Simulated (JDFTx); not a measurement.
# CaS (Oldhamite) (Fm-3m) in JDFTx: reference runs

Aim: a first look at CaS (Oldhamite) with PBE, on the cell as given and on a disturbed one, and energy against volume gives the equilibrium volume and stiffness.

Program: JDFTx 1.7.0 (patched build). These are calculated values, not measurements. Logs are shortened: lines on timing, memory, paths and dates and some standing lists are left out, and cuts for length are marked. The log counts tension as positive stress, the text compression.

### 1 The structure

The structure is cubic, space group Fm-3m (No. 225). Conventional cell: a = 5.686 Å, b = 5.686 Å, c = 5.686 Å, α = 90.00°, β = 90.00°, γ = 90.00°. Ca (site symmetry m-3m) has 6 S at 2.84 Å as nearest neighbours. S (site symmetry m-3m) has 6 Ca at 2.84 Å as nearest neighbours.

### 2 Single point, PBE

The input, CaS.in:

```
lattice \
    0.0000000000     5.3724913723     5.3724913723 \
    5.3724913723     0.0000000000     5.3724913723 \
    5.3724913723     5.3724913723     0.0000000000
coords-type Lattice
ion Ca     0.0000000000     0.0000000000     0.0000000000 1
ion S      0.5000000000     0.5000000000     0.5000000000 1

ion-species pseudo/Ca.upf
ion-species pseudo/S.upf
elec-cutoff 34 272
elec-ex-corr gga-PBE
kpoint-folding 8 8 8
elec-smearing Fermi 0.0018374661
elec-n-bands 14
electronic-SCF nIterations 100 energyDiffThreshold 1e-09
electronic-minimize nIterations 30 energyDiffThreshold 1e-7
converge-empty-states yes
forces-output-coords Cartesian

dump-name run.$VAR
dump End Ecomponents EigStats BandEigs Kpoints Forces Stress
```

Potentials or basis: PseudoDojo-SR-PBE-0.5-standard.

On the command line:

```
jdftx -c 1 -i CaS.in -o CaS.out
```

Log:

```text
*************** JDFTx 1.7.0 (patched build) ***************

[... 9 lines left out ...]
---------- Initializing the Grid ----------
R =
[            0      5.37249      5.37249  ]
[      5.37249            0      5.37249  ]
[      5.37249      5.37249            0  ]
unit cell volume = 310.14
G =
[  -0.584755   0.584755   0.584755  ]
[   0.584755  -0.584755   0.584755  ]
[   0.584755   0.584755  -0.584755  ]
Minimum fftbox size, Smin = [  60  60  60  ]
Chosen fftbox size, S = [  60  60  60  ]

---------- Initializing tighter grid for wavefunction operations ----------
R =
[            0      5.37249      5.37249  ]
[      5.37249            0      5.37249  ]
[      5.37249      5.37249            0  ]
unit cell volume = 310.14
G =
[  -0.584755   0.584755   0.584755  ]
[   0.584755  -0.584755   0.584755  ]
[   0.584755   0.584755  -0.584755  ]
Minimum fftbox size, Smin = [  40  40  40  ]
Chosen fftbox size, S = [  40  40  40  ]

---------- Exchange Correlation functional ----------
Initalized PBE GGA exchange.
Initalized PBE GGA correlation.

---------- Setting up pseudopotentials ----------
Width of ionic core gaussian charges (only for fluid interactions / plotting) set to 0

Reading pseudopotential file 'pseudo/Ca.upf':
  'Ca' pseudopotential, 'PBE' functional
  Generated using ONCVPSP code by D. R. Hamann
  10 valence electrons, 3 orbitals, 6 projectors, 1001 radial grid points, with lMax = 2
    3S    l: 0   occupation:  2.0   eigenvalue: -1.730591
    3P    l: 1   occupation:  6.0   eigenvalue: -1.029278
    4S    l: 0   occupation:  2.0   eigenvalue: -0.138412
  Core radius for overlap checks: 1.78 bohrs.

Reading pseudopotential file 'pseudo/S.upf':
  'S' pseudopotential, 'PBE' functional
  Generated using ONCVPSP code by D. R. Hamann
  6 valence electrons, 2 orbitals, 6 projectors, 1001 radial grid points, with lMax = 2
    3S    l: 0   occupation:  2.0   eigenvalue: -0.634163
    3P    l: 1   occupation:  4.0   eigenvalue: -0.257567
  Core radius for overlap checks: 1.43 bohrs.

Initialized 2 species with 2 total atoms.

Folded 1 k-points by 8x8x8 to 512 k-points.

---------- Setting up k-points, bands, fillings ----------
Reduced to 29 k-points under symmetry.
Computing the number of bands and number of electrons
Calculating initial fillings.
nElectrons:  16.000000   nBands: 14   nStates: 29

----- Setting up reduced wavefunction bases (one per k-point) -----
average nbasis = 2936.119 , ideal nbasis = 2936.767

---------- Setting up ewald sum ----------
Optimum gaussian width for ewald sums = 2.440093 bohr.
Real space sum over 1331 unit cells with max indices [  5  5  5  ]
Reciprocal space sum over 2197 terms with max indices [  6  6  6  ]

---------- Allocating electronic variables ----------
Initializing wave functions:  linear combination of atomic orbitals
Note: number of bands (14) exceeds available atomic orbitals (9)
Ca pseudo-atom occupations:   s ( 2 2 )  p ( 6 )
S pseudo-atom occupations:   s ( 2 )  p ( 4 )
	FillingsUpdate:  mu: +0.378360169  nElectrons: 16.000000
LCAOMinimize: Iter:   0  F: -47.1802552369248431  |grad|_K:  4.187e-03  alpha:  1.000e+00
	FillingsUpdate:  mu: +0.349005880  nElectrons: 16.000000
LCAOMinimize: Iter:   1  F: -47.2127672887854573  |grad|_K:  8.456e-05  alpha:  5.984e-01  linmin: -3.848e-01  cgtest:  9.075e-01
LCAOMinimize: Encountered beta<0, resetting CG.
[... 4 lines of inner loops ...]
LCAOMinimize: Encountered beta<0, resetting CG.
	FillingsUpdate:  mu: +0.348597658  nElectrons: 16.000000
LCAOMinimize: Iter:   4  F: -47.2127795288944228  |grad|_K:  4.203e-08  alpha:  7.574e-01  linmin: -5.115e-04  cgtest:  1.244e-03
LCAOMinimize: Converged (|Delta F|<1.000000e-06 for 2 iters).

-------- Electronic minimization -----------
Will mix electronic density at each iteration.
	FillingsUpdate:  mu: +0.348597658  nElectrons: 16.000000
	FillingsUpdate:  mu: +0.303487042  nElectrons: 16.000000
SCF: Cycle:  0   F: -47.266707368031618   dF: -5.393e-02   |Residual|: 1.243e-01   |deigs|: 1.914e-01
	FillingsUpdate:  mu: +0.277649576  nElectrons: 16.000000
SCF: Cycle:  1   F: -47.304967582602366   dF: -3.826e-02   |Residual|: 4.240e-02   |deigs|: 4.078e-02
	FillingsUpdate:  mu: +0.267321859  nElectrons: 16.000000
SCF: Cycle:  2   F: -47.312185743114270   dF: -7.218e-03   |Residual|: 1.513e-02   |deigs|: 1.635e-02
	FillingsUpdate:  mu: +0.267403471  nElectrons: 16.000000
SCF: Cycle:  3   F: -47.312774132337893   dF: -5.884e-04   |Residual|: 5.826e-03   |deigs|: 5.408e-03
	FillingsUpdate:  mu: +0.266883860  nElectrons: 16.000000
SCF: Cycle:  4   F: -47.312919127903548   dF: -1.450e-04   |Residual|: 2.981e-03   |deigs|: 4.023e-03
	FillingsUpdate:  mu: +0.267016282  nElectrons: 16.000000
SCF: Cycle:  5   F: -47.312955510015165   dF: -3.638e-05   |Residual|: 6.687e-04   |deigs|: 2.536e-03
	FillingsUpdate:  mu: +0.267077373  nElectrons: 16.000000
SCF: Cycle:  6   F: -47.312960014690383   dF: -4.505e-06   |Residual|: 7.198e-04   |deigs|: 1.687e-03
	FillingsUpdate:  mu: +0.267130572  nElectrons: 16.000000
SCF: Cycle:  7   F: -47.312962081515735   dF: -2.067e-06   |Residual|: 3.472e-04   |deigs|: 1.383e-03
	FillingsUpdate:  mu: +0.267111675  nElectrons: 16.000000
SCF: Cycle:  8   F: -47.312962724016430   dF: -6.425e-07   |Residual|: 1.560e-04   |deigs|: 1.131e-03
	FillingsUpdate:  mu: +0.267091309  nElectrons: 16.000000
SCF: Cycle:  9   F: -47.312962976486389   dF: -2.525e-07   |Residual|: 1.264e-04   |deigs|: 9.717e-04
	FillingsUpdate:  mu: +0.267093649  nElectrons: 16.000000
SCF: Cycle: 10   F: -47.312963069245754   dF: -9.276e-08   |Residual|: 5.887e-05   |deigs|: 5.630e-04
	FillingsUpdate:  mu: +0.267091735  nElectrons: 16.000000
SCF: Cycle: 11   F: -47.312963109199003   dF: -3.995e-08   |Residual|: 2.347e-05   |deigs|: 1.001e-03
	FillingsUpdate:  mu: +0.267097396  nElectrons: 16.000000
SCF: Cycle: 12   F: -47.312963118139606   dF: -8.941e-09   |Residual|: 2.229e-05   |deigs|: 7.030e-04
	FillingsUpdate:  mu: +0.267096400  nElectrons: 16.000000
SCF: Cycle: 13   F: -47.312963123160074   dF: -5.020e-09   |Residual|: 5.316e-06   |deigs|: 6.825e-04
	FillingsUpdate:  mu: +0.267095986  nElectrons: 16.000000
SCF: Cycle: 14   F: -47.312963124118212   dF: -9.581e-10   |Residual|: 6.195e-06   |deigs|: 1.543e-04
	FillingsUpdate:  mu: +0.267095627  nElectrons: 16.000000
SCF: Cycle: 15   F: -47.312963124528132   dF: -4.099e-10   |Residual|: 7.535e-06   |deigs|: 1.622e-04
SCF: Converged (|Delta E|<1.000000e-09 for 2 iters).

Setting wave functions to eigenvectors of Hamiltonian
Converging empty states (this may take a while):
EmptyStates: None of the convergence criteria satisfied.
|deigs|: 1.887e-03

# Stress tensor in Cartesian coordinates [Eh/a0^3]:
[ -2.46336e-05            0            0  ]
[            0 -2.46336e-05            0  ]
[            0            0 -2.46336e-05  ]

# Ionic positions in lattice coordinates:
ion Ca   0.000000000000000   0.000000000000000   0.000000000000000 1
ion S   0.500000000000000   0.500000000000000   0.500000000000000 1

# Forces in Cartesian coordinates:
force Ca  -0.000000000000000   0.000000000000000  -0.000000000000000 1
force S   0.000000000000000  -0.000000000000000  -0.000000000000000 1

# Energy components:
   Eewald =      -35.1005304610780584
       EH =        9.4192263340090001
     Eloc =      -35.6394877242701682
      Enl =        4.7946450323200729
      Exc =      -10.5530655067563259
 Exc_core =        2.5623203789998259
       KE =       17.2039288222475832
-------------------------------------
     Etot =      -47.3129631245280606
       TS =        0.0000000000000693
-------------------------------------
        F =      -47.3129631245281317

IonicMinimize: Iter:   0  F: -47.312963124528132  |grad|_K:  2.742e-41
IonicMinimize: Converged (|grad|_K<1.000000e-04).

#--- Lowdin population analysis ---
# oxidation-state Ca +1.557
# oxidation-state S -1.287

Dumping 'run.eigStats' ...
	eMin: -1.217358 at state 0 ( [ +0.000000 +0.000000 +0.000000 ] spin 0 )
	HOMO: +0.223751 at state 0 ( [ +0.000000 +0.000000 +0.000000 ] spin 0 )
	mu  : +0.267093
	LUMO: +0.310270 at state 20 ( [ +0.000000 +0.500000 +0.500000 ] spin 0 )
	eMax: +0.567289 at state 28 ( [ +0.250000 +0.500000 -0.250000 ] spin 0 )
	HOMO-LUMO gap: +0.086519
	Optical gap  : +0.116246 at state 20 ( [ +0.000000 +0.500000 +0.500000 ] spin 0 )
WARNING: the last solve of the electrons (or of bands or displaced states from it) ended unconverged.
Done!
[note: the Lowdin charges miss the electrons that lie outside the files' atomic orbitals]
[note: mu as printed may lie anywhere between the filled and the empty levels]
```

Run time: 66 s. Hardware: 1 thread of Arm Neoverse V2, shared host; peak memory 0.12 GiB.

What came out:

```yaml
Free_energy: -1287.4513 eV
Pressure: 0.7 GPa
Band_gap_on_the_k_mesh: 2.35 eV, indirect (least direct gap 3.16 eV)
```

Caveat: the empty levels aren't tightly converged.

(Part 1 of 2 ends here.)
